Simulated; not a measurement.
Calculated field gradients at the nuclei for BaTiO3 at a changed volume

The cell is a structure deposited in the COD, relaxed with PBE at fixed cell and then changed (volume scaled by 1.06, ions relaxed).

```
CELL_PARAMETERS angstrom
2.88313 1.66457 2.36319
-2.88313 1.66457 2.36319
0.00000 -3.32915 2.36319
ATOMIC_POSITIONS crystal
Ba 0.99416 0.99416 0.99416
Ti 0.47906 0.47906 0.47906
O 0.51182 0.51182 0.02444
O 0.02444 0.51182 0.51182
O 0.51182 0.02444 0.51182
```

Atoms are numbered from 1 in the order listed; like atoms form one site, named after its first atom.

Method: Kohn–Sham DFT, PBE, plane waves and PAW, scalar-relativistic, 420 eV cutoff, Γ-centred 8×8×8 k-points, Fermi–Dirac smearing 0.02 eV.

V_zz is the principal component of the electric field gradient with the largest magnitude, η = (V_xx − V_yy)/V_zz and C_Q = eQV_zz/h.

¹³⁵Ba: I = 3/2, Q = 153.0 mb; Ti-49: I = 7/2, Q = 247.0 mb; O-17: I = 5/2, Q = -25.58 mb. Q values from Pyykkö, Mol. Phys. 116, 1328 (2018).

```
site  atoms (order as listed)                                                first shell  V_zz (10²¹ V/m²)     η  C_Q (MHz)
  Ba                        1                                        12 O at 2.79–3.00 Å              0.38  0.00       1.40
  Ti                        2                                         6 O at 1.86–2.24 Å              2.24  0.00       13.4
   O                  3, 4, 5  2 Ti at 1.86–2.24 Å, angle 169°; also 4 Ba at 2.79–3.00 Å              2.16  0.12      -1.33
```

An axis of threefold or higher order runs through Ba and Ti, so V_zz lies along it and η is zero. At O V_zz points along the line of its two bonds (within 3°).

Without spin–orbit coupling (the program notes it for Ba) the gradients can shift by some per cent, and by up to a factor of two, as the program warns.

The run behind this (5 atoms in its input) needed 48 s of wall time on one thread of Intel Xeon Platinum 8488C (Sapphire Rapids), with a peak memory of 0.52 GiB. Command: `dft run input.yaml --threads 1 --pin off --max-ram 3072MiB --backend cpu --events-out ev --progress --plain --runs-dir out`. The host was shared, so the time is rough. The program was a development build.
